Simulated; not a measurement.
Runs of the program on TiSe. The structure is tetragonal, space group P4/nmm (No. 129). The conventional cell has a = 4.178 Å, b = 4.178 Å, c = 5.984 Å, α = 90.00°, β = 90.00°, γ = 90.00°. Se (site symmetry 4mm) has 4 Ti at 2.53 Å as nearest neighbours. Ti (site symmetry -4m2) has 4 Se at 2.53 Å as nearest neighbours. The cell comes from a database or a generator and needn't be the stable form of this composition.

```tsv
screening (1/Å)	share of exact exchange	gap on the mesh (eV)	pressure (GPa)	largest force (eV/Å)
0.4	0.25	none	-1.4	0.21
0.2	0.3	none	(a)	0.27
0.2	0.25	none	(c)	0.25
0.1	0.25	none	-2.0	0.25
0.6	0.25	none	(b)	0.12
```

Alike in all rows: task single point; level HSE06 form with a typed share of exact exchange; potentials or basis built-in PAW; no spin polarisation; cell as given; k mesh 4 × 4 × 3; cutoff (eV) 420; smearing fermi-dirac 0.05 eV; the mesh is coarse, so values aren't converged.

Q: Fill in the values left out.

A: (a) -2.2; (b) -1.0; (c) -1.9.

Caveats: all runs use coarse meshes; the PAW data sets come from PBE, with cores solved anew for the run's functional, which leaves a small shift of forces and pressure; the thresholds are loose for stress.

A k mesh can miss the band edges, and the runs leave out spin-orbit coupling on Se.

A gap of «none» marks a metal or a gap under the smearing width.

Timing: 5 timed runs behind this (inputs of 4 atoms) took 35 to 57 s of wall time each (median 37 s), on 2 threads of Intel Xeon 6975P-C (Granite Rapids) or Intel Xeon Platinum 8259CL (Skylake/Cascade Lake). Launch command: `dft run input.yaml --threads 2 --pin off --max-ram 5632MiB --backend cpu --events-out ev --progress --plain --runs-dir out`. The hosts were shared with other jobs. The program was a development build.
